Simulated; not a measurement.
Set up this calculation, as the native input.

| Property | Result |
| --- | --- |
| Task | band structure |
| Functional | r2SCAN |
| Potentials or basis | all-electron LAPW, scalar-relativistic |
| Cutoff | 291 eV (chosen from the basis error) |
| Basis error allowed | 0.002 eV/atom |
| k mesh | 8 × 8 × 4 |
| Occupations | fermi-dirac, width 0.05 eV |
| Spin | no spin polarisation |

Crystal: Ge.

```
CELL_PARAMETERS angstrom
3.99759 0.00000 0.00000
-1.99879 3.46201 0.00000
0.00000 0.00000 6.59938
ATOMIC_POSITIONS crystal
Ge 0.33333 0.66667 0.93710
Ge 0.66667 0.33333 0.43710
Ge 0.33333 0.66667 0.56290
Ge 0.66667 0.33333 0.06290
```

This isn't the form of Ge at room conditions, which is diamond.

One way to write it, as run:

input.yaml

```yaml
crystal:
  lattice:
    - [3.9975858431, 0.0, 0.0]
    - [-1.9987929216, 3.462010894, 0.0]
    - [0.0, 0.0, 6.59937795]
  atoms:
    - { symbol: Ge, position: [0.3333333333, 0.6666666667, 0.93709875] }
    - { symbol: Ge, position: [0.6666666667, 0.3333333333, 0.43709875] }
    - { symbol: Ge, position: [0.3333333333, 0.6666666667, 0.56290125] }
    - { symbol: Ge, position: [0.6666666667, 0.3333333333, 0.06290125] }
kpoints:
  mp_grid: { grid: [8, 8, 4] }
  band_path:
    path:
      - [0.0, 0.0, 0.0]
      - [0.5, 0.0, 0.0]
      - [0.3333333333, 0.3333333333, 0.0]
      - [0.0, 0.0, 0.0]
      - [0.0, 0.0, 0.5]
      - [0.5, 0.0, 0.5]
      - [0.3333333333, 0.3333333333, 0.5]
      - [0.0, 0.0, 0.5]
    npoints: 8
scf:
  occupations: { method: fermi_dirac, width: 0.05 }
hamiltonian:
  xc: r2scan
  pseudopotentials: { kind: all_electron, lapw: { basis_error: 0.002 } }
output:
  forces: true
  stress: true
  eigenvalues: true
```

Potentials or basis: all-electron LAPW, scalar-relativistic.

Run with:

```sh
$ dft run input.yaml --threads 2 --pin off --max-ram 8192MiB --backend cpu --events-out ev --progress --plain --runs-dir out
```

Results of the run:

```
Pressure                : 0.0 GPa
Largest force           : 0.005 eV/Å
Band gap on the k mesh  : 0.09 eV, direct
Band gap along the path : 0.09 eV, direct
```

It took 36 s on 2 threads of Arm Neoverse V1, with other jobs on the host, peak memory 0.54 GiB.
